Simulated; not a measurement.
# TiCo (Pm-3m): notebook

One crystal, TiCo, is run at these levels: PBEsol; tasks: single point.

Everything below comes from runs of the program. Logs are shortened: lines on timing, memory, paths and dates and some standing lists are left out, and cuts for length are marked.

## (1) The crystal as given

It takes space group Pm-3m (No. 221, cubic). Conventional cell: a = 2.986 Å, b = 2.986 Å, c = 2.986 Å, α = 90.00°, β = 90.00°, γ = 90.00°. Co (site symmetry m-3m) is surrounded by 8 Ti at 2.59 Å. Around Ti (site symmetry m-3m) lie 8 Co at 2.59 Å.

The cell comes from a database or a generator and needn't be the stable form of this composition.

## (2) Single point, PBEsol, collinear spin, ferromagnetic start

input.yaml

```yaml
crystal:
  lattice:
    - [2.98611099, 0.0, 0.0]
    - [0.0, 2.98611099, 0.0]
    - [0.0, 0.0, 2.98611099]
  atoms:
    - { symbol: Co, position: [0.5, 0.5, 0.5], spin: 2.0 }
    - { symbol: Ti, position: [0.0, 0.0, 0.0], spin: 1.0 }
hamiltonian:
  xc: pbesol
  pseudopotentials: { kind: paw }
magnetization:
  spin_polarized: true
  initial_magnetization: 3.0
  spin_locking: { lock_magnetization: hard }
kpoints:
  mp_grid: { grid: [8, 8, 8] }
scf:
  occupations: { method: fermi_dirac, width: 0.05 }
  lower_state_search: "off"
output:
  forces: true
  stress: true
  eigenvalues: true
```

Potentials or basis: built-in PAW.

On the command line:

```bash
> dft run input.yaml --threads 2 --pin off --max-ram 5632MiB --backend cpu --events-out ev --progress --plain --runs-dir out
```

The log of the run:

```text
Warning: output.stress: scf.convergence.dr2_threshold = 1e-7 eV (the SCF's general default) is looser than the 2e-10 eV advised for a printed stress (1e-10 eV for each atom of the cell: 2). What an SCF threshold leaves in a stress goes as its square root, and in the free energy as the threshold itself, and one threshold admits the most on a small cell: of the crystals measured, under no hybrid functional and no lock of the moments, on runs that ended without the residual-converged pass, on stresses that held no estimate of that error, the worst erred by over 100 MPa in a component at 1e-7 eV an atom and by under 5 at 1e-10. Set scf.convergence.dr2_threshold to 2e-10 eV or tighter. The threshold is an SCF's pass mark: one that does not reach it within its budget of iterations ends unconverged, or closes short of it on a stop that the run arms, and scf.convergence.dr2_threshold's page says what that costs each kind of run
Warning: RAYON_NUM_THREADS=2 ignored (pool sized by the plan → 2); use --threads N
Engine: dft, aarch64-unknown-linux-gnu
Pseudopotentials: kind: paw
Pseudopotential: Co, paw, valence charge 17, recommended cutoff 420 eV (normal), Co.paw
Pseudopotential: Ti, paw, valence charge 12, recommended cutoff 420 eV (normal), Ti.paw
Functional definition: PBEsol
  exchange = pbesol_x
  correlation = pbesol_c
Crystal: 2 atoms, lattice volume = 26.627 Å³
Basis set: ecut = 420 eV, 485 PW (Γ), exchange–correlation on 40×40×40 points (8 copies of the dense FFT grid, shifted against one another)
Bands: 20, of which v1, the nominal top of the filled ones, is band 15 counted from 1 (14 counted from 0)
Symmetry: 48 space group operations
Space group: Pm-3m (ITA 221), of the structure as read, at distance tolerance 3.0e-5 Å
Magnetic group: BNS 221.92 (UNI 1594), of the structure as read, at distance tolerance 3.0e-5 Å
k-points: 35 of 512
Non-local potential: Co, projectors of the file, l = 0: 3, l = 1: 2, l = 2: 3, l = 3: 1
Non-local potential: Ti, projectors of the file, l = 0: 3, l = 1: 2, l = 2: 3, l = 3: 1
PAW form: soft (Blöchl's): semilocal exchange-correlation on the pseudo side does not see the compensation charge
PAW frozen core: Co, regenerated for the run's functional, and the local potential with it (the file was generated under x = pbe(κ = 0.804, μ = 0.2195149727645171), c = pbe(β = 0.06672455060314922))
PAW frozen core: Ti, regenerated for the run's functional, and the local potential with it (the file was generated under x = pbe(κ = 0.804, μ = 0.2195149727645171), c = pbe(β = 0.06672455060314922))
PAW one-centre angular grid: Co, 590 points (default); XC on 64 Gauss nodes
PAW one-centre angular grid: Ti, 590 points (default); XC on 64 Gauss nodes
Initial density: superposition of atomic densities (chi_scale 0.1, normalization cell)
Starting moments: Σ|m| = 3 μB on 2 of 2 sites
Initial wavefunctions: pseudopotential atomic-orbital guess
Functional: x = pbesol(κ = 0.804, μ = 0.12345679012345678), c = pbesol(β = 0.046)
SCF iter   1: F=—  HF=-7566.703109 eV  |F-HF|=—  |Δ(HF+E_count)|=         —  Δρ=5.35e-2 (↑5.35e-2 ↓2.99e-2)  dr2=1.83e0  dr2_m=1.68e-1  M=3.000 μB ∫|m|=3.000 μB  β_m=0.30  ethr=3.10e-3  ⟨swp⟩=3.7  Hψ=5229  notcnv=0
preconditioner: auto → none  [metal: Δε(μ)=0.022 eV  Ē_g=5.168 eV  σ=0.050 eV  W_gap=0.11  n_scr=6 (ndim 8)  ℏωp=25.9 eV  f_vac=0.000  D(μ)=3.08/eV (n_scr^D=32)  sad-step TF]
SCF iter   2: F=—  HF=-7566.524177 eV  |F-HF|=—  |Δ(HF+E_count)|=   1.79e-1  Δρ=3.79e-2 (↑3.16e-2 ↓3.79e-2)  dr2=5.13e-1  dr2_m=1.09e-1  M=3.000 μB ∫|m|=3.000 μB  β_m=0.35  ethr=3.10e-3  ⟨swp⟩=2.0  Hψ=2268  notcnv=0  defer=39
SCF iter   3: F=—  HF=-7566.482371 eV  |F-HF|=—  |Δ(HF+E_count)|=   4.18e-2  Δρ=3.26e-2 (↑2.10e-2 ↓3.26e-2)  dr2=5.59e-1  dr2_m=3.86e-2  M=3.000 μB ∫|m|=3.000 μB  β_m=0.33  ethr=1.77e-3  ⟨swp⟩=2.6  Hψ=2446  notcnv=0  defer=39
SCF iter   4: F=—  HF=-7566.467910 eV  |F-HF|=—  |Δ(HF+E_count)|=   1.45e-2  Δρ=1.20e-2 (↑4.21e-3 ↓1.20e-2)  dr2=2.02e-2  dr2_m=1.12e-2  M=3.000 μB ∫|m|=3.000 μB  β_m=0.58  ethr=1.77e-3  ⟨swp⟩=2.0  Hψ=2187  notcnv=0  defer=41
SCF iter   5: F=—  HF=-7566.484264 eV  |F-HF|=—  |Δ(HF+E_count)|=   1.64e-2  Δρ=6.48e-3 (↑3.81e-3 ↓6.48e-3)  dr2=2.74e-2  dr2_m=1.23e-3  M=3.000 μB ∫|m|=3.000 μB  β_m=0.51  ethr=6.97e-5  ⟨swp⟩=2.2  Hψ=2492  notcnv=0  defer=41
SCF iter   6: F=—  HF=-7566.481858 eV  |F-HF|=—  |Δ(HF+E_count)|=   2.41e-3  Δρ=1.55e-3 (↑7.51e-4 ↓1.55e-3)  dr2=1.09e-3  dr2_m=1.17e-4  M=3.000 μB ∫|m|=3.000 μB  β_m=0.74  ethr=6.97e-5  ⟨swp⟩=2.0  Hψ=1764  notcnv=0  defer=41
SCF iter   7: F=—  HF=-7566.481881 eV  |F-HF|=—  |Δ(HF+E_count)|=   2.32e-5  Δρ=2.62e-4 (↑2.31e-4 ↓2.62e-4)  dr2=2.78e-5  dr2_m=3.24e-6  M=3.000 μB ∫|m|=3.000 μB  β_m=0.80  ethr=3.75e-6  ⟨swp⟩=1.7  Hψ=1508  notcnv=0  defer=41
SCF iter   8: F=—  HF=-7566.481890 eV  |F-HF|=—  |Δ(HF+E_count)|=   9.13e-6  Δρ=3.87e-4 (↑1.14e-4 ↓3.87e-4)  dr2=6.12e-5  dr2_m=4.98e-6  M=3.000 μB ∫|m|=3.000 μB  β_m=0.80  ethr=9.58e-8  ⟨swp⟩=2.1  Hψ=1844  notcnv=0  defer=41
SCF iter   9: F=—  HF=-7566.481887 eV  |F-HF|=—  |Δ(HF+E_count)|=   3.27e-6  Δρ=1.45e-4 (↑3.73e-5 ↓1.45e-4)  dr2=8.32e-6  dr2_m=8.06e-7  M=3.000 μB ∫|m|=3.000 μB  β_m=0.90  ethr=9.58e-8  ⟨swp⟩=1.1  Hψ=1368  notcnv=0  defer=41
SCF iter  10: F=-7566.481886 eV  HF=-7566.481886 eV  |F-HF|=1.15e-8  |Δ(HF+E_count)|=   5.71e-7  Δρ=8.96e-6 (↑3.97e-6 ↓8.96e-6)  dr2=1.33e-8  dr2_m=9.55e-9  M=3.000 μB ∫|m|=3.000 μB  ethr=3.45e-10  ⟨swp⟩=5.7  Hψ=5349  notcnv=0
SCF 1 converged in 10 iterations: F = -7566.481886 eV  dr2 = 1.33e-8
SCF converged after 10 iterations
Stability checked in part: among states of this total moment the steps that led to this state did not find it unstable. No probe was made; neither looks for a lower state of another moment (fixed_total_moment; see scf.lower_state_search)
Magnetization: 3.0000 μB (16.0000 up, 13.0000 down)
Absolute magnetization: 3.0000 μB (∫|ρ↑−ρ↓|, with the PAW one-centre terms)
Spin contamination: 0.0148 ħ² per cell (⟨S²⟩ above its minimum at these occupations)
Per-site moments (μB) at R_I (Å): [(1.8668840434751903, 1.0667447900422087), (0.7216099742926528, 1.0667447900422087)]
Free energy (F): -7566.481886 eV
Harris-Foulkes:  -7566.481886 eV  (|F-HF|=1.15e-8)
Internal energy: -7566.453939 eV  (E = F + TS)
E sigma→0 (E₀):  -7566.467913 eV
Entropy (-TS):   -0.027947 eV (-13.973 meV/atom)
Fermi energy:    16.172553 (↑ 17.009549, ↓ 15.335557) eV
--- Per-component energies (eV) ---
  E_band       = -403.956973
  E_kinetic    = 729.882768
  E_local      = -3887.509553  (includes V_loc(G=0)·N_el)
  E_nonlocal   = 466.503290
  E_hartree    = 1637.652690
  E_xc         = -255.280386
  E_vxc        = -327.129139  (∫ρ·V_xc dr)
  E_paw        = -2506.981268  (= ΣΔE_a)
  E_vpaw       = -661.004953  (= ΣTr[D̂ρ^β])
  E_aug_tail   = 0.000155  (compensation charges beyond the density's cutoff)
  E_ewald      = -3751.049440
  E_core_change = 0.327804  (= ΣΔE_core)
  E_smearing   = -0.027947  (= −TS)
  E_closure    = 0.000000  (closes the sum)
  Σ components = -7566.481886   (vs F -7566.481886, Δ=0.00e0)
--- Forces (eV/Å), atoms counted from 1 ---
  atom   1  Co     0.00000000     0.00000000     0.00000000
  atom   2  Ti    -0.00000000     0.00000000     0.00000000
  max |Σ_I F_I| component: 1.22e-28 eV/Å
--- Stress (GPa, compression-positive) ---
        5.036068      -0.000000       0.000000
       -0.000000       5.036068       0.000000
        0.000000       0.000000       5.036068
  P = ⅓ Tr σ = 5.0361 GPa (50.361 kbar)
--- Band table (eV; the first three rows and the last of 70) ---
  k-point 0 ↑: bands = ["-79.6421", "-43.0382", "-43.0382", "-43.0382", "-40.0459", "-16.2902", "-16.2902", "-16.2902", "8.4026", "11.8332", "11.8332", "13.9915", "13.9915", "13.9915", "16.7683", "16.7683", "19.3618", "19.3618", "19.3618", "24.9865"]
  k-point 1 ↑: bands = ["-79.6419", "-43.0424", "-43.0379", "-43.0379", "-40.0398", "-16.3385", "-16.2869", "-16.2869", "8.7115", "11.9465", "11.9634", "13.9647", "13.9647", "14.0315", "16.6448", "16.8076", "18.9407", "18.9407", "19.3104", "23.7148"]
  k-point 2 ↑: bands = ["-79.6415", "-43.0526", "-43.0371", "-43.0371", "-40.0252", "-16.4537", "-16.2787", "-16.2787", "9.5840", "12.2521", "12.2663", "13.9048", "13.9048", "14.1315", "16.3114", "16.7182", "18.1423", "18.1423", "19.1827", "21.6995"]
  k-point 34 ↓: bands = ["-77.5991", "-41.0618", "-41.0618", "-41.0618", "-39.2571", "-15.8312", "-15.8312", "-15.8312", "14.4243", "14.4243", "14.4243", "14.9071", "14.9071", "14.9071", "16.6855", "16.6855", "20.7258", "20.7258", "23.6932", "25.3875"]
```

Wall time 1.3 s (2 threads of Arm Neoverse V2, shared host); peak memory 0.3 GiB.

Results:

```yaml
Free_energy: -7566.4819 eV
Pressure: 5.0 GPa
Net_moment: 3.00 μB per cell
Absolute_moment: 3.00 μB per cell
Site_moments: Co +1.87; Ti +0.72 μB
```

Caveat: the total moment is fixed, so each spin has its own Fermi level; the PAW data sets come from PBE, with cores solved anew for the run's functional, which leaves a small shift of forces and pressure; the thresholds are loose for stress.

## (3) Single point, PBEsol, collinear spin, ferromagnetic start

Changes to input.yaml since step 2:

```diff
@@ -6,4 +6,4 @@
   atoms:
-    - { symbol: Co, position: [0.5, 0.5, 0.5], spin: 2.0 }
-    - { symbol: Ti, position: [0.0, 0.0, 0.0], spin: 1.0 }
+    - { symbol: Co, position: [0.5, 0.5, 0.5], spin: 2.5333333333 }
+    - { symbol: Ti, position: [0.0, 0.0, 0.0], spin: 1.2666666667 }
 hamiltonian:
@@ -13,3 +13,3 @@
   spin_polarized: true
-  initial_magnetization: 3.0
+  initial_magnetization: 3.8
   spin_locking: { lock_magnetization: hard }
```

Potentials or basis: built-in PAW.

On the command line:

```bash
> dft run input.yaml --threads 2 --pin off --max-ram 5632MiB --backend cpu --events-out ev --progress --plain --runs-dir out
```

Run time: 1.7 s. Hardware: 2 threads of Arm Neoverse V2, shared host; peak memory 0.3 GiB.

The run converged. Its results:

```
Free energy     : -7565.6898 eV
Pressure        : 11.9 GPa
Net moment      : 3.80 μB per cell
Absolute moment : 3.80 μB per cell
Site moments    : Co +2.11; Ti +1.07 μB
```

Caveat: the total moment is fixed, so each spin has its own Fermi level; the PAW data sets come from PBE, with cores solved anew for the run's functional, which leaves a small shift of forces and pressure; the thresholds are loose for stress.

## (4) Single point, PBEsol, collinear spin, ferromagnetic start

Changes to input.yaml since step 3:

```diff
@@ -6,4 +6,4 @@
   atoms:
-    - { symbol: Co, position: [0.5, 0.5, 0.5], spin: 2.5333333333 }
-    - { symbol: Ti, position: [0.0, 0.0, 0.0], spin: 1.2666666667 }
+    - { symbol: Co, position: [0.5, 0.5, 0.5], spin: 3.0 }
+    - { symbol: Ti, position: [0.0, 0.0, 0.0], spin: 1.5 }
 hamiltonian:
@@ -13,3 +13,3 @@
   spin_polarized: true
-  initial_magnetization: 3.8
+  initial_magnetization: 4.5
   spin_locking: { lock_magnetization: hard }
```

Potentials or basis: built-in PAW.

On the command line:

```bash
> dft run input.yaml --threads 2 --pin off --max-ram 5632MiB --backend cpu --events-out ev --progress --plain --runs-dir out
```

The log of the run:

```text
Warning: output.stress: scf.convergence.dr2_threshold = 1e-7 eV (the SCF's general default) is looser than the 2e-10 eV advised for a printed stress (1e-10 eV for each atom of the cell: 2). What an SCF threshold leaves in a stress goes as its square root, and in the free energy as the threshold itself, and one threshold admits the most on a small cell: of the crystals measured, under no hybrid functional and no lock of the moments, on runs that ended without the residual-converged pass, on stresses that held no estimate of that error, the worst erred by over 100 MPa in a component at 1e-7 eV an atom and by under 5 at 1e-10. Set scf.convergence.dr2_threshold to 2e-10 eV or tighter. The threshold is an SCF's pass mark: one that does not reach it within its budget of iterations ends unconverged, or closes short of it on a stop that the run arms, and scf.convergence.dr2_threshold's page says what that costs each kind of run
Warning: RAYON_NUM_THREADS=2 ignored (pool sized by the plan → 2); use --threads N
Engine: dft, aarch64-unknown-linux-gnu
Pseudopotentials: kind: paw
Pseudopotential: Co, paw, valence charge 17, recommended cutoff 420 eV (normal), Co.paw
Pseudopotential: Ti, paw, valence charge 12, recommended cutoff 420 eV (normal), Ti.paw
Functional definition: PBEsol
  exchange = pbesol_x
  correlation = pbesol_c
Crystal: 2 atoms, lattice volume = 26.627 Å³
Basis set: ecut = 420 eV, 485 PW (Γ), exchange–correlation on 40×40×40 points (8 copies of the dense FFT grid, shifted against one another)
Bands: 21, of which v1, the nominal top of the filled ones, is band 15 counted from 1 (14 counted from 0)
Symmetry: 48 space group operations
Space group: Pm-3m (ITA 221), of the structure as read, at distance tolerance 3.0e-5 Å
Magnetic group: BNS 221.92 (UNI 1594), of the structure as read, at distance tolerance 3.0e-5 Å
k-points: 35 of 512
Non-local potential: Co, projectors of the file, l = 0: 3, l = 1: 2, l = 2: 3, l = 3: 1
Non-local potential: Ti, projectors of the file, l = 0: 3, l = 1: 2, l = 2: 3, l = 3: 1
[... 43 lines left out ...]
  E_xc         = -255.399909
  E_vxc        = -327.313344  (∫ρ·V_xc dr)
  E_paw        = -2508.118162  (= ΣΔE_a)
  E_vpaw       = -662.365392  (= ΣTr[D̂ρ^β])
  E_aug_tail   = 0.000157  (compensation charges beyond the density's cutoff)
  E_ewald      = -3751.049440
  E_core_change = 0.327804  (= ΣΔE_core)
  E_smearing   = -0.031523  (= −TS)
  E_closure    = 0.000000  (closes the sum)
  Σ components = -7564.821801   (vs F -7564.821801, Δ=0.00e0)
--- Forces (eV/Å), atoms counted from 1 ---
  atom   1  Co     0.00000000    -0.00000000    -0.00000000
  atom   2  Ti    -0.00000000     0.00000000    -0.00000000
  max |Σ_I F_I| component: 2.35e-28 eV/Å
--- Stress (GPa, compression-positive) ---
       18.756205      -0.000000       0.000000
        0.000000      18.756205       0.000000
        0.000000       0.000000      18.756205
  P = ⅓ Tr σ = 18.7562 GPa (187.562 kbar)
--- Band table (eV; the first three rows and the last of 70) ---
  k-point 0 ↑: bands = ["-80.3162", "-43.7050", "-43.7050", "-43.7050", "-39.5114", "-15.8025", "-15.8025", "-15.8025", "8.1255", "11.4489", "11.4489", "13.3627", "13.3627", "13.3627", "16.8018", "16.8018", "19.6416", "19.6416", "19.6416", "24.7018", "24.7018"]
  k-point 1 ↑: bands = ["-80.3160", "-43.7089", "-43.7047", "-43.7047", "-39.5054", "-15.8536", "-15.7989", "-15.7989", "8.4358", "11.5517", "11.5754", "13.3331", "13.3331", "13.3961", "16.6922", "16.8227", "19.1824", "19.1824", "19.5973", "23.4994", "25.4677"]
  k-point 2 ↑: bands = ["-80.3155", "-43.7183", "-43.7040", "-43.7040", "-39.4909", "-15.9754", "-15.7903", "-15.7903", "9.3114", "11.8238", "11.8773", "13.2648", "13.2648", "13.4786", "16.4005", "16.6218", "18.3437", "18.3437", "19.4882", "21.6658", "27.2375"]
  k-point 34 ↓: bands = ["-77.8582", "-41.3188", "-41.3188", "-41.3188", "-38.1317", "-14.7566", "-14.7566", "-14.7566", "14.3773", "14.3773", "14.3773", "15.4672", "15.4672", "15.4672", "16.3738", "16.3738", "21.7542", "21.7542", "23.7326", "25.7794", "25.7794"]
```

It took 1.6 s on 2 threads of Arm Neoverse V2, shared host; peak memory 0.3 GiB.

What came out:

```
Free energy     : -7564.8218 eV
Pressure        : 18.8 GPa
Net moment      : 4.50 μB per cell
Absolute moment : 4.50 μB per cell
Site moments    : Co +2.33; Ti +1.36 μB
```

Caveat: the total moment is fixed, so each spin has its own Fermi level; the PAW data sets come from PBE, with cores solved anew for the run's functional, which leaves a small shift of forces and pressure; the thresholds are loose for stress.

## (5) Single point, PBEsol, collinear spin, ferromagnetic start

input.yaml

```yaml
crystal:
  lattice:
    - [2.98611099, 0.0, 0.0]
    - [0.0, 2.98611099, 0.0]
    - [0.0, 0.0, 2.98611099]
  atoms:
    - { symbol: Co, position: [0.5, 0.5, 0.5], spin: 4.0 }
    - { symbol: Ti, position: [0.0, 0.0, 0.0], spin: 2.0 }
hamiltonian:
  xc: pbesol
  pseudopotentials: { kind: paw }
magnetization:
  spin_polarized: true
  initial_magnetization: 6.0
  spin_locking: { lock_magnetization: hard }
kpoints:
  mp_grid: { grid: [8, 8, 8] }
scf:
  occupations: { method: fermi_dirac, width: 0.05 }
  lower_state_search: "off"
output:
  forces: true
  stress: true
  eigenvalues: true
  write_density: true
  write_potential: true
  elf: true
  volumetric_format: npy
```

On the command line:

```bash
> dft run input.yaml --threads 2 --pin off --max-ram 5632MiB --backend cpu --events-out ev --progress --plain --runs-dir out
```

Wall time 1.9 s (2 threads of Arm Neoverse V2, shared host); peak memory 0.31 GiB.

The run converged. Its results:

- Free energy: -7562.0865 eV
- Pressure: 37.3 GPa
- Net moment: 6.00 μB per cell
- Absolute moment: 6.00 μB per cell
- Site moments: Co +2.87; Ti +1.91 μB

Caveat: the pressure on the cell as given is tens of GPa; the total moment is fixed, so each spin has its own Fermi level; the PAW data sets come from PBE, with cores solved anew for the run's functional, which leaves a small shift of forces and pressure; the thresholds are loose for stress.

## (6) Overview

| fixed moment (μB) | pressure (GPa) | moment (μB) |
| --- | --- | --- |
| 3.0 | 5.0 | 3.00 |
| 3.8 | 11.9 | 3.80 |
| 4.5 | 18.8 | 4.50 |
| 6.0 | 37.3 | 6.00 |

Alike in all rows: task single point; level PBEsol; potentials or basis built-in PAW; spin collinear, ferromagnetic start; cell as given; k mesh 8 × 8 × 8; cutoff (eV) 420; smearing fermi-dirac 0.05 eV.

Caveats: the total moment is fixed, so each spin has its own Fermi level; the PAW data sets come from PBE, with cores solved anew for the run's functional, which leaves a small shift of forces and pressure; the thresholds are loose for stress; the pressure on the cell as given is tens of GPa (some runs).

Total energies depend on the potentials used, so only differences within one code and one set of settings carry meaning.
